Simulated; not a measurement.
Runs of the program on InTe. Symmetry: Fm-3m, No. 225, cubic system. Conventional cell: a = 6.160 Å, b = 6.160 Å, c = 6.160 Å, α = 90.00°, β = 90.00°, γ = 90.00°. Around Te (site symmetry m-3m) lie 6 In at 3.08 Å. In (site symmetry m-3m) has 6 Te at 3.08 Å as nearest neighbours.

| task | level | potentials or basis | spin | cell | k mesh | cutoff (eV) | smearing | sphere radius (all atoms) | relax f tol | relax max displacement | scf lower state search | basis error allowed | other keys | mesh quality | gap on the mesh (eV) | pressure (GPa) | moment (μB) |
| --- | --- | --- | --- | --- | --- | --- | --- | --- | --- | --- | --- | --- | --- | --- | --- | --- | --- |
| single point | PBE-LYP | all-electron LAPW, relativistic spinors | SOC, no magnetisation | cell squeezed | 6 × 6 × 6 | 414 | fermi-dirac 0.1 eV | 1.144 Å | - | - | - | 0.001 eV/atom | hamiltonian.pseudopotentials.lapw.muffin_tin_radii = 1.144 | coarse | none | 29.2 | - |
| phonons | PBE-PBEsol | all-electron LAPW, inner shells corrected to Dirac's equation | collinear, random start | as given | 8 × 8 × 8 | 233 | gaussian 0.1 eV | - | - | - | - | 0.0005 eV/atom | - | not flagged | none | - | 0.00 |
| relaxation of the atoms | r2SCAN+D3(BJ) | all-electron LAPW, scalar-relativistic | off | atoms relaxed from: cell strained at random | 6 × 6 × 6 | - | tetrahedron | - | 0.001 | 0.5 | off | 0.001 eV/atom | relax.f_tol = 0.001; relax.max_displacement = 0.5; … | coarse | none | 0.9 | - |
| single point | PBE | all-electron LAPW, scalar-relativistic | off | as given | 4 × 4 × 4 | 173 | fermi-dirac 0.04 eV | - | - | - | - | 0.003 eV/atom | - | coarse | none | 2.5 | - |
| single point | PBE | all-electron LAPW, scalar-relativistic | off | as given | 4 × 4 × 4 | 183 | fermi-dirac 0.04 eV | - | - | - | - | 0.002 eV/atom | - | coarse | none | 2.5 | - |
| relaxation of cell and atoms | PBEsol+D3(BJ) | all-electron LAPW, scalar-relativistic | collinear, ferromagnetic start | relaxed | 8 × 8 × 8 | - | methfessel-paxton 0.025 eV | - | - | - | - | 0.001 eV/atom | - | not flagged | - | 0.0 | (a) |

Question: Estimate the missing entries.

Answer: (a) 0.05.

Caveats: some runs use coarse meshes; the k mesh is thin for a metal, which can move the energy by tens of meV per atom (some runs); the program listed the state as in doubt (some runs); the relaxation stopped at its first step, so nothing moved (some runs); pairwise dispersion overbinds metals, which lowers pressure and volume (some runs); with tetrahedron occupations forces and stress needn't match the slope of the energy (some runs); the dispersion damping was fitted for another functional or another form of the correction (some runs).

A k mesh can miss the band edges, and rows without SOC leave out spin-orbit coupling on In, Te.

A gap of «none» marks a metal or a gap under the smearing width.

The runs don't all hold the same shells in valence.

Wall times: PBE single point (2 runs, 2 atoms), 3 to 4.2 s each; r2SCAN+D3(BJ) relaxation (2 atoms), 60 s; PBE-LYP single point with spin-orbit coupling (2 atoms), 93 s; PBEsol+D3(BJ) cell relaxation (2 atoms), 93 s; PBE-PBEsol phonon run, 1.9 min. They ran on one thread of AMD EPYC 7R43 (Zen 3) or Arm Neoverse V1. Launch command: `dft run input.yaml --threads 1 --pin off --max-ram 2560MiB --backend cpu --events-out ev --progress --plain --runs-dir out`. The times give a sense of scale, and aren't a controlled comparison. The hosts were shared, so the times are rough. The program was a development build.
